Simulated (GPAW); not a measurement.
The system is SnO2 (Cassiterite).

```xyz
6
Lattice="4.7380 0.0000 0.0000 0.0000 4.7380 0.0000 0.0000 0.0000 3.1865" Properties=species:S:1:pos:R:3 pbc="T T T"
Sn    2.3690    2.3690    1.5933
Sn    0.0000    0.0000    0.0000
O     3.8240    0.9140    1.5933
O     3.2830    3.2830    0.0000
O     0.9140    3.8240    1.5933
O     1.4550    1.4550    0.0000
```

* Program: GPAW 26.7.0
* Task: relaxation of cell and atoms
* Functional: revPBE
* Dispersion: D4
* Potentials or basis: the program's PAW data sets (release 1.2.1) made for this functional
* Cutoff: 800 eV
* Basis: pw
* k mesh: 4 × 4 × 5
* Occupations: fermi-dirac, width 0.05 eV
* Spin: no spin polarisation

At the start: pressure 5.5 GPa; volume 11.92 Å³/atom.

**Question.** Where does the relaxation end?

**Answer.** Over 7 steps the energy falls by 6.3 meV/atom and the volume is 12.22 Å³/atom (+2.5 %); space group P4_2/mnm (No. 136, to 0.05 Å).

The path:
```tsv
step	energy change (eV)	largest force (eV/Å)	pressure (GPa)	volume (Å³)
1	0.0000	0.3017	5.48	71.53
2	-0.0114	0.1822	4.67	71.74
3	-0.0299	0.1328	2.02	72.51
4	-0.0325	0.1449	1.37	72.74
5	-0.0368	0.0860	0.05	73.25
6	-0.0375	0.0270	-0.12	73.34
7	-0.0376	0.0019	-0.04	73.32
```

Final structure:
```
Sn O
1.0
     4.77094    0.00000    0.00000
     0.00000    4.77094    0.00000
     0.00000    0.00000    3.22101
Sn O
2 4
Direct
  0.50000 0.50000 0.50000
  0.00000 0.00000 0.00000
  0.80585 0.19415 0.50000
  0.69415 0.69415 0.00000
  0.19415 0.80585 0.50000
  0.30585 0.30585 0.00000
```

Caveat: the k mesh is coarse; the real-space grid changes only in steps as the cell moves.

Timing: the revPBE+D4 cell relaxation behind this (6 atoms in its input) needed 4.9 min (wall time) on one thread of Intel Xeon Platinum 8488C (Sapphire Rapids). The host was shared, so the time is rough.
